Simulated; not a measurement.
How SnAs stores the work of compression

Theory: DFT PBEsol, scalar-relativistic, plane waves, PAW. Run with 420 eV cutoff, 12×12×12 k-mesh, Gaussian smearing of 0.10 eV, no spin polarisation.

The relaxed crystal:

```yaml
crystal:
  lattice:
    - [0.00000, 2.85649, 2.85649]
    - [2.85649, 0.00000, 2.85649]
    - [2.85649, 2.85649, 0.00000]
  atoms:
    - { symbol: Sn, position: [0.00000, 0.00000, 0.00000] }
    - { symbol: As, position: [0.50000, 0.50000, 0.50000] }
```

Cell and atoms were relaxed at each target pressure within the start's symmetry (Fm-3m), at zero temperature; other phases can be more stable under pressure. H = E + PV with P the target; E is the free energy at the smearing used, whose derivative the pressure is, per atom and counted from zero pressure. The mesh named is that at zero pressure; some other pressures ran on another.

A cell with an odd number of electrons and no spin polarisation is a metal by construction and may be lower with spin.

```
P (GPa) V (Å³/atom) E − E0 (meV) H − H0 (meV)
      0       23.308           0.0           0.0
      1       22.990           0.9         144.4
      4       22.192          13.2         567.2
     12       20.613          89.3        1633.2
     25       18.906         282.6        3232.6
     50       16.892         739.5        6011.0
     90       15.014        1539.3        9973.1
```

Question: Thermodynamics gives dH/dP = V along a relaxed path. Integrate V over P by the trapezoid rule and compare with the computed enthalpies.

Answer: With 1 eV/Å³ = 160.22 GPa, each step adds the mean volume times ΔP / 160.22:
```
P (GPa)  ∫V dP (meV) H − H0 (meV) difference (meV)
      1        144.5         144.4               0.1
      4        567.5         567.2               0.3
     12       1636.2        1633.2               3.0
     25       3239.4        3232.6               6.8
     50       6032.3        6011.0              21.3
     90      10015.1        9973.1              42.0
```

V(P) curves upward, so the trapezoid rule runs high; integrating a smooth curve through the same points (P as a polynomial of degree 4 in ln V) puts that excess at about 42.9 meV at 90 GPa, against the 42.0 meV found.

Question: At 90 GPa, how much of the enthalpy change is stored energy and how much is the PV term?

Answer: E rises by 1539 meV/atom and PV is 90 × 15.014 / 160.22 = 8434 meV/atom, so PV makes 85 % of ΔH. So between rival structures at high pressure a small difference in volume can outweigh the difference in energy: 1 % of this volume is worth 84.3 meV/atom at this pressure.

Question: What bulk modulus do the lowest pressures give?

Answer: From the pressures that the runs reached, -1.00 GPa (23.627 Å³) and 1.00 GPa (22.990 Å³), B = −ΔP/Δln V = 2.00 / 0.0273 = 73 GPa, a mean over that range.

Cost: 8 of the runs behind this (inputs of 2 atoms) needed 14 to 36 s of wall time each (median 24 s), on one thread of Arm Neoverse N1 or Arm Neoverse V1. Among them: PBEsol cell relaxation, 14 s. Launch command of the longest: `dft run input.yaml --threads 1 --pin off --max-ram 2560MiB --backend cpu --events-out ev --progress --plain --runs-dir out`. The hosts were shared, and the program was a development build.
